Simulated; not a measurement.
Cell and atoms are relaxed with the symmetry kept. Start:

```cif
data_structure
_symmetry_space_group_name_H-M 'P-3m1'
_symmetry_Int_Tables_number 164
_cell_length_a 4.3124
_cell_length_b 4.3124
_cell_length_c 7.0624
_cell_angle_alpha 90.000
_cell_angle_beta 90.000
_cell_angle_gamma 120.000
_cell_volume 113.74
loop_
_atom_site_label
_atom_site_type_symbol
_atom_site_symmetry_multiplicity
_atom_site_Wyckoff_symbol
_atom_site_fract_x
_atom_site_fract_y
_atom_site_fract_z
_atom_site_occupancy
Ca1 Ca 1 a 0.00000 0.00000 0.00000 1
Cd1 Cd 2 d 0.33333 0.66667 0.63896 1
P1 P 2 d 0.33333 0.66667 0.23936 1
```

These are results of DFT PBEsol, scalar-relativistic, plane waves, PAW, not measurements.

Cutoff 420 eV; k points 9×9×4 on the computed 5-atom cell (Γ-centred); Gaussian smearing, width 0.02 eV; no spin polarisation.

What does it relax to?

The volume falls by 1.10 Å³/atom to 21.65 Å³/atom, and the energy falls by 10.8 meV/atom. Final structure:
```
Ca Cd P
1.0
     4.24755    0.00000    0.00000
    -2.12377    3.67848    0.00000
     0.00000    0.00000    6.92671
Ca Cd P
1 2 2
Direct
  0.00000 0.00000 0.00000
  0.33333 0.66667 0.63828
  0.66667 0.33333 0.36172
  0.33333 0.66667 0.23882
  0.66667 0.33333 0.76118
```

Cost: 1 run of about 0.97 core-minutes, on Arm Neoverse V1 (shared hosts).